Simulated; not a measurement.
The system is CrAgS2.

```
Ag Cr S
1.0
     1.74870    1.00961    6.82700
    -1.74870    1.00961    6.82700
     0.00000   -2.01922    6.82700
Ag Cr S
1 1 2
Direct
  0.84400 0.84400 0.84400
  0.00000 0.00000 0.00000
  0.26590 0.26590 0.26590
  0.72870 0.72870 0.72870
```

* Program: an electronic-structure code
* Task: relaxation of cell and atoms
* Functional: LDA
* Potentials or basis: built-in PAW
* Cutoff: 420 eV (not typed: the program's choice for these potentials)
* k mesh: 9 × 9 × 9
* Occupations: fermi-dirac, width 0.05 eV
* Spin: collinear spin, ferromagnetic start
* Starting moments: [0.0, 3.0, 0.0, 0.0] μB

At the start: volume 18.08 Å³/atom.

**Question.** Where does the relaxation end?

**Answer.** It ends after 5 steps and the volume is 16.81 Å³/atom (-7.0 %); space group R3m (No. 160, to 0.05 Å); moment 2.98 μB per cell.

Step by step:
| step | energy change (eV) | largest force (eV/Å) | volume (Å³) |
| --- | --- | --- | --- |
| 1 | 0.0000 | 0.6373 | 72.32 |
| 2 | -0.1458 | 0.2116 | 67.65 |
| 3 | -0.1485 | 0.0240 | 67.27 |
| 4 | -0.1487 | 0.0051 | 67.23 |
| 5 | -0.1477 | 0.0049 | 67.23 |

Final structure:
```cif
data_structure
_symmetry_space_group_name_H-M 'P 1'
_symmetry_Int_Tables_number 1
_cell_length_a 6.8780
_cell_length_b 6.8780
_cell_length_c 6.8780
_cell_angle_alpha 28.904
_cell_angle_beta 28.904
_cell_angle_gamma 28.904
_cell_volume 67.23
loop_
_atom_site_label
_atom_site_type_symbol
_atom_site_fract_x
_atom_site_fract_y
_atom_site_fract_z
_atom_site_occupancy
Ag1 Ag 0.84674 0.84674 0.84674 1
Cr1 Cr 0.99888 0.99888 0.99888 1
S1 S 0.26553 0.26553 0.26553 1
S2 S 0.72745 0.72745 0.72745 1
```

Caveat: the plane-wave basis is chosen anew once the cell has moved, so the energies of steps on either side of that aren't comparable; a cell with one magnetic atom can't hold antiferromagnetic order, which such compounds often take; the PAW data sets come from PBE, with cores solved anew for the run's functional, which leaves a small shift of forces and pressure.

Cost: the LDA cell relaxation behind this (4 atoms in its input) took 82 s of wall time on 2 threads of Arm Neoverse V2, with a peak memory of 0.53 GiB. Launch command: `dft run input.yaml --threads 2 --pin off --max-ram 5120MiB --backend cpu --events-out ev --progress --plain --runs-dir out`. The host was shared, and the program was a development build.
